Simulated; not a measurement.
**Compressing AlN: a fit and a missing row**

AlN, P6_3mc, a = 3.107 Å, c = 4.978 Å. The program: r2SCAN, PAW, 500 eV, Γ-centred 12×12×6 mesh on 4 atoms, Gaussian smearing 0.02 eV; no spin polarisation. Shape and atoms are relaxed at each volume; pressure is positive in compression.

| V (Å³/atom) | P (GPa) |
| --- | --- |
| 9.779 | 14.61 |
| 10.091 | ? |
| 10.403 | 0.01 |
| 10.715 | -5.87 |
| 11.027 | -10.95 |

Task: Take V0 = 10.403 Å³/atom, count pressures from its P0 = 0.01 GPa, fit the third-order Birch–Murnaghan form to the other rows, and predict the missing pressure.

Result: With the Eulerian strain f = ½[(V0/V)^(2/3) − 1] and y = (P − P0)/[3f(1 + 2f)^(5/2)], the form is the line y = B0 + 1.5 B0 (B0′ − 4) f. Rows (f, y): 0.02105, 208.5; -0.00975, 211.2; -0.01905, 211.3. Means f = -0.002583, y = 210.33; Σ(Δf)² = 0.0008810, ΣΔfΔy = -0.06546; the slope is their ratio. y = 210.1 − 74.29 f GPa, so B0 = 210.1 GPa and B0′ = 4 + 2 × (-74.29)/(3 × 210.1) = 3.76. At V = 10.091, f = 0.01025, y = 209.34 and P = 6.78 GPa. The run gave 6.79 GPa, so the fit is 0.01 GPa too low, within twice the rms miss on the fitted rows (0.008 GPa).

Wall time of the runs with 4 atoms in the input, where recorded: r2SCAN fixed-volume relaxation (7 runs), 10 to 34 s each; r2SCAN cell relaxation, 39 s. They ran on one thread of AMD EPYC 9R45 (Zen 5) or Intel Xeon Platinum 8259CL (Skylake/Cascade Lake). Each time covers all that its run computed. The hosts were shared, so the times are rough. The program was a development build.
